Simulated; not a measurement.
The system is NaCrO2.

```
Cr Na O
1.0
     1.49540    0.86337    5.25411
    -1.49540    0.86337    5.25411
     0.00000   -1.72674    5.25411
Cr Na O
1 1 2
Direct
  0.00000 0.00000 0.00000
  0.50000 0.50000 0.50000
  0.73280 0.73280 0.73280
  0.26720 0.26720 0.26720
```

The cell is a database's computed one.

Base run:

* Program: an electronic-structure code
* Functional: r2SCAN
* Potentials or basis: built-in PAW
* Cutoff: 500 eV (not typed: the program's choice for these potentials)
* k mesh: 10 × 10 × 10
* Occupations: fermi-dirac, width 0.05 eV
* Spin: collinear spin, ferromagnetic start
* Starting moments: [3.0, 0.0, 0.0, 0.0] μB

Its results: band gap on the k mesh 2.47 eV, indirect (least direct gap 2.70 eV); pressure -0.2 GPa; net moment 3.00 μB per cell; site moments Cr +2.47; Na -0.00; O +0.03 μB; largest force 0.095 eV/Å.

Task: The run is repeated on the same cell with these changes: functional from r2SCAN to PBEsol; cutoff from 500 eV (not typed: the program's choice for these potentials) to 420 eV (not typed: the program's choice for these potentials). What comes out?

Result: Band gap on the k mesh 1.18 eV, indirect (least direct gap 1.39 eV); pressure -1.9 GPa; net moment 3.00 μB per cell; site moments Cr +2.42; Na +0.00; O +0.02 μB; largest force 0.331 eV/Å.

r2SCAN gives the wider gap, since meta-GGAs in the generalised Kohn-Sham scheme recover part of the derivative discontinuity.

Caveats: a cell with one magnetic atom can't hold antiferromagnetic order, which such compounds often take; the PAW data sets come from PBE, with cores solved anew for the run's functional, which leaves a small shift of forces and pressure; the magnetic or orbital state may not be the lowest (some runs).

Wall time of the runs with 4 atoms in the input: PBEsol band structure, 12 s; r2SCAN band structure, 29 s. They ran on 2 threads of Intel Xeon at 2.7 GHz. Launch command: `dft run input.yaml --threads 2 --pin off --max-ram 5632MiB --backend cpu --events-out ev --progress --plain --runs-dir out`. Each time covers all that its run computed. The hosts were shared, so the times are rough. The program was a development build.
